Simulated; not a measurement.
A relaxation computed with an electronic-structure code, from input to last step.

```yaml
crystal:
  lattice:
    - [5.6579528202, 5.6579528202, -5.6579528202]
    - [-5.6579528202, -5.6579528202, -5.6579528202]
    - [-5.6579528202, 5.6579528202, 5.6579528202]
  atoms:
    - { symbol: C, position: [0.2532903675, 0.0016539221, 0.750048823] }
    - { symbol: Ga, position: [0.4914710273, 0.7529767347, 0.7502543649] }
    - { symbol: Ga, position: [0.750339821, 0.5007042109, 0.7502571344] }
    - { symbol: Ga, position: [0.7503481472, 0.0007140445, 0.2502567159] }
    - { symbol: Ga, position: [0.0026766147, 1.0006604506, -0.008563735] }
    - { symbol: Ga, position: [0.2503041325, 0.7529796557, -0.00856869] }
    - { symbol: Ga, position: [0.4979443193, 0.4894826295, -0.0021132687] }
    - { symbol: Ga, position: [0.7391454113, 0.2482976274, -0.002102891] }
    - { symbol: Ga, position: [0.0026337111, 0.2418156323, 0.7502433201] }
    - { symbol: Ga, position: [0.4914972502, 0.0006666655, 0.5026290113] }
    - { symbol: Ga, position: [0.7614597301, 0.7594628878, 0.5090547405] }
    - { symbol: Ga, position: [0.0090875254, 0.7594461505, 0.2614164244] }
    - { symbol: Ga, position: [0.2503500713, 0.500713248, 0.25025389] }
    - { symbol: Ga, position: [0.4979279677, 0.2482704457, 0.2390809468] }
    - { symbol: Ga, position: [0.0091241268, 0.5118349467, 0.5090731224] }
    - { symbol: Ga, position: [0.2502974771, 0.2418398547, 0.5025849092] }
    - { symbol: As, position: [0.2506261158, -0.0013758776, -0.0359977485] }
    - { symbol: As, position: [0.4989340102, 0.7443512913, -0.001115517] }
    - { symbol: As, position: [0.7552242475, 0.5055716808, 0.0065578798] }
    - { symbol: As, position: [0.745363504, 0.0006471417, 0.5016231958] }
    - { symbol: As, position: [0.0017119827, 0.0006445493, 0.2453087351] }
    - { symbol: As, position: [0.2503016707, 0.7520873851, 0.2453309838] }
    - { symbol: As, position: [0.5066451182, 0.5055706941, 0.2551734092] }
    - { symbol: As, position: [0.755235082, 0.2570155787, 0.2551853912] }
    - { symbol: As, position: [-0.0059956381, 0.249277619, -0.001122377] }
    - { symbol: As, position: [0.4671444209, 0.0008357434, 0.7516216657] }
    - { symbol: As, position: [0.7453737306, 0.7520784753, 0.7502542817] }
    - { symbol: As, position: [0.0337987942, 0.7883998671, 0.5374688709] }
    - { symbol: As, position: [0.2502957423, 0.4957258954, 0.5016228703] }
    - { symbol: As, position: [0.4989220933, 0.2492741954, 0.4939460848] }
    - { symbol: As, position: [0.0017048408, 0.4957117814, 0.7502441361] }
    - { symbol: As, position: [0.2496404074, 0.2201046251, 0.7505182995] }
  host:
    lattice:
      - [0.0, 2.8289764101, 2.8289764101]
      - [2.8289764101, 0.0, 2.8289764101]
      - [2.8289764101, 2.8289764101, 0.0]
    atoms:
      - { symbol: Ga, position: [0.0, 0.0, 0.0] }
      - { symbol: As, position: [0.75, 0.75, 0.75] }
total_charge: 1
basis:
  ecutwfc: 420
  xc_grid: 2
kpoints:
  mp_grid: { grid: [3, 3, 3], shift: [0.0, 0.0, 0.0] }
hamiltonian:
  xc: pbesol
scf:
  occupations: { method: gaussian, width: 0.02 }
output:
  forces: true
  stress: false
  eigenvalues: true
  charged_corrections:
    defect_position: [0.25, 0.0, 0.75]
    epsilon: [[16.1952, 0.0, 0.0], [0.0, 16.1952, 0.0], [0.0, 0.0, 16.1952]]
  write_density: true
  write_potential: true
  elf: true
  volumetric_format: npy
relax:
  adjacent_minimum: "off"
  f_tol: 0.025
  max_steps: 45
```

```bash
dft run input.yaml --threads 4 --pin off --max-ram 8192MiB --backend cpu --events-out ev --progress --plain --runs-dir out
```

All numbers below come from an electronic-structure code, DFT PBEsol, scalar-relativistic, plane waves, PAW.

The cell holds a point defect: C on a Ga site (a), charge +1.

Of 4 frames 3 are shown, positions in Å and forces in eV/Å; the SCF threshold varies from step to step.

```xyz
32
Lattice="5.6580 5.6580 -5.6580 -5.6580 -5.6580 -5.6580 -5.6580 5.6580 5.6580" Properties=species:S:1:pos:R:3:forces:R:3 pbc="T T T" step=1 free_energy_over_end_meV_per_atom=1.27
C    -2.8200    5.6675    2.8013   -0.2367   -0.1517    0.1314
Ga   -5.7245    2.7653   -2.7961    0.0737    0.0761    0.1394
Ga   -2.8325    5.6573   -2.8334    0.0086    0.0028    0.0063
Ga    2.8255    5.6573   -2.8335    0.0081   -0.0059   -0.0014
Ga   -5.5981   -5.6950   -5.7253    0.0115   -0.0774   -0.0019
Ga   -2.7956   -2.8926   -5.7250    0.1699    0.0763    0.0616
Ga    0.0598    0.0359   -5.5988   -0.0755    0.1064   -0.0964
Ga    2.7891    2.7653   -5.5988   -0.1410    0.0768   -0.0720
Ga   -5.5981    2.8916    2.8618   -0.1092   -0.1154    0.1617
Ga   -0.0668    5.6209    0.0592    0.0282   -0.0737   -0.0346
Ga   -2.8689    2.8915   -5.7251   -0.2190   -0.1126    0.1061
Ga   -5.7246   -2.7664   -2.8692   -0.0257    0.0129   -0.0512
Ga   -2.8325   -0.0006   -2.8336   -0.0098    0.0024    0.0025
Ga    0.0598    2.7653   -2.8692    0.0193    0.0149   -0.0703
Ga   -5.7246    0.0360   -0.0673   -0.0274    0.0455   -0.0280
Ga   -2.7957    2.8915    0.0591    0.1151   -0.0709   -0.0777
As    1.6295    1.2221   -1.6139   -0.1495   -0.1088   -0.1450
As   -1.3822   -1.3949   -7.0408    0.0059   -0.0294    0.0236
As    1.3754    1.4496   -7.0964   -0.0198    0.0101    0.0543
As    1.3754    7.0517   -1.3827   -0.0289    0.0339    0.0270
As   -1.3819    1.3940    1.3746    0.0211    0.0409   -0.0246
As   -4.2272   -1.4510   -4.2834   -0.0650   -0.0181   -0.0098
As   -1.4377    1.4498   -4.2833    0.0554    0.0270   -0.0236
As    1.3751    4.2627   -4.2834   -0.0373   -0.0392   -0.0216
As   -1.4380   -1.4507   -1.3828    0.0520   -0.0161    0.0182
As   -1.6143    6.8910    1.6048    0.0145   -0.1907   -0.0119
As   -4.2828    4.2070   -4.2276   -0.0390   -0.0321   -0.0344
As   -7.3105   -1.2285   -1.6110    0.3334    0.1966   -0.1907
As   -4.2268    1.4495   -1.3828   -0.0592   -0.0065    0.0008
As   -1.3822    4.2072   -1.4385    0.0020   -0.0170    0.0540
As   -7.0399    1.4498    1.4305    0.0155    0.0231   -0.0326
As   -4.0793    4.4135    1.5886    0.3090    0.3199    0.1408
32
Lattice="5.6580 5.6580 -5.6580 -5.6580 -5.6580 -5.6580 -5.6580 5.6580 5.6580" Properties=species:S:1:pos:R:3:forces:R:3 pbc="T T T" step=2 free_energy_over_end_meV_per_atom=0.25
C    -2.8273    5.6646    2.8425   -0.0858   -0.0907   -0.1332
Ga   -5.7294    2.7613   -2.7759   -0.0089   -0.0062    0.0032
Ga   -2.8340    5.6564   -2.8366   -0.0032    0.0003   -0.0069
Ga    2.8244    5.6581   -2.8359   -0.0024    0.0053    0.0025
Ga   -5.6057   -5.7206   -5.7225    0.0012   -0.0095    0.0088
Ga   -2.7769   -2.8953   -5.7287   -0.0133    0.0039    0.0189
Ga    0.0570    0.0533   -5.6036   -0.0278    0.0497    0.0032
Ga    2.7712    2.7597   -5.5943   -0.0087    0.0044    0.0048
Ga   -5.5950    2.8959    2.8792   -0.0134   -0.0048    0.0118
Ga   -0.0661    5.6015    0.0544    0.0057   -0.0397    0.0132
Ga   -2.8891    2.9011   -5.7348    0.0165   -0.0053    0.0198
Ga   -5.7175   -2.7727   -2.8910    0.0098   -0.0053   -0.0317
Ga   -2.8312   -0.0012   -2.8407    0.0096    0.0011   -0.0053
Ga    0.0524    2.7711   -2.8910   -0.0216    0.0026   -0.0294
Ga   -5.7169    0.0609   -0.0620   -0.0094    0.0182    0.0103
Ga   -2.7819    2.8908    0.0570    0.0218   -0.0156   -0.0051
As    1.5912    1.2205   -1.6139    0.1460   -0.0666   -0.0108
As   -1.3800   -1.3864   -7.0365    0.0088   -0.0418   -0.0142
As    1.3716    1.4526   -7.1027   -0.0062    0.0056   -0.0007
As    1.3682    7.0450   -1.3781    0.0065    0.0328   -0.0156
As   -1.3775    1.3866    1.3656   -0.0178    0.0259    0.0158
As   -4.2203   -1.4591   -4.2942    0.0018    0.0042   -0.0036
As   -1.4476    1.4616   -4.2987    0.0106   -0.0257    0.0178
As    1.3683    4.2698   -4.2904    0.0241   -0.0259    0.0091
As   -1.4502   -1.4607   -1.3782    0.0174    0.0030   -0.0061
As   -1.6186    6.8586    1.6140   -0.0087    0.0993    0.0174
As   -4.2947    4.1955   -4.2182    0.0289    0.0256   -0.0440
As   -7.2528   -1.2134   -1.6187   -0.1714    0.0200    0.0210
As   -4.2179    1.4527   -1.3829   -0.0083    0.0229    0.0183
As   -1.3821    4.2019   -1.4457    0.0159    0.0000    0.0018
As   -7.0329    1.4596    1.4407   -0.0137   -0.0240   -0.0489
As   -4.0536    4.4439    1.5994    0.0963    0.0363    0.1580
32
Lattice="5.6580 5.6580 -5.6580 -5.6580 -5.6580 -5.6580 -5.6580 5.6580 5.6580" Properties=species:S:1:pos:R:3:forces:R:3 pbc="T T T" step=4 free_energy_over_end_meV_per_atom=0.00
C    -2.8337    5.6570    2.8237    0.0006    0.0004   -0.0005
Ga   -5.7246    2.7641   -2.7782   -0.0029    0.0032    0.0013
Ga   -2.8325    5.6579   -2.8352   -0.0028   -0.0025    0.0023
Ga    2.8255    5.6566   -2.8330   -0.0033    0.0011   -0.0038
Ga   -5.6004   -5.7156   -5.7249    0.0007    0.0008   -0.0030
Ga   -2.7768   -2.8933   -5.7270    0.0020   -0.0001   -0.0010
Ga    0.0571    0.0571   -5.6001    0.0038   -0.0057    0.0009
Ga    2.7678    2.7648   -5.6007   -0.0014   -0.0002    0.0013
Ga   -5.6003    2.8920    2.8813    0.0024   -0.0004   -0.0051
Ga   -0.0656    5.6004    0.0580   -0.0064   -0.0007   -0.0014
Ga   -2.8903    2.8919   -5.7269   -0.0017   -0.0009   -0.0013
Ga   -5.7237   -2.7672   -2.8909   -0.0078    0.0006   -0.0016
Ga   -2.8346    0.0000   -2.8342    0.0031   -0.0027    0.0019
Ga    0.0573    2.7658   -2.8912    0.0035   -0.0022   -0.0001
Ga   -5.7243    0.0552   -0.0674   -0.0033    0.0014   -0.0006
Ga   -2.7760    2.8918    0.0571   -0.0030    0.0010    0.0032
As    1.6093    1.2128   -1.6205    0.0006    0.0021    0.0022
As   -1.3757   -1.3894   -7.0356   -0.0026    0.0012    0.0006
As    1.3677    1.4551   -7.1046    0.0030    0.0028   -0.0003
As    1.3675    7.0451   -1.3780    0.0037    0.0005    0.0021
As   -1.3773    1.3875    1.3676    0.0032   -0.0012    0.0000
As   -4.2202   -1.4579   -4.2911    0.0016    0.0000   -0.0004
As   -1.4472    1.4564   -4.2910    0.0012    0.0024   -0.0004
As    1.3686    4.2689   -4.2904   -0.0001    0.0014    0.0002
As   -1.4467   -1.4568   -1.3773    0.0004   -0.0001    0.0003
As   -1.6195    6.8703    1.6092    0.0028    0.0050   -0.0003
As   -4.2899    4.2005   -4.2218    0.0006   -0.0004    0.0009
As   -7.2767   -1.2147   -1.6207    0.0012   -0.0021    0.0034
As   -4.2213    1.4560   -1.3767    0.0028   -0.0001   -0.0020
As   -1.3763    4.2016   -1.4465    0.0003   -0.0014   -0.0010
As   -7.0342    1.4563    1.4355   -0.0002    0.0004    0.0016
As   -4.0479    4.4436    1.6093   -0.0018   -0.0035    0.0005
```

The run took 8.6 min on 4 threads of Intel(R) Xeon(R) Processor @ 2.70GHz, with other jobs on the host, peak memory 4.7 GiB.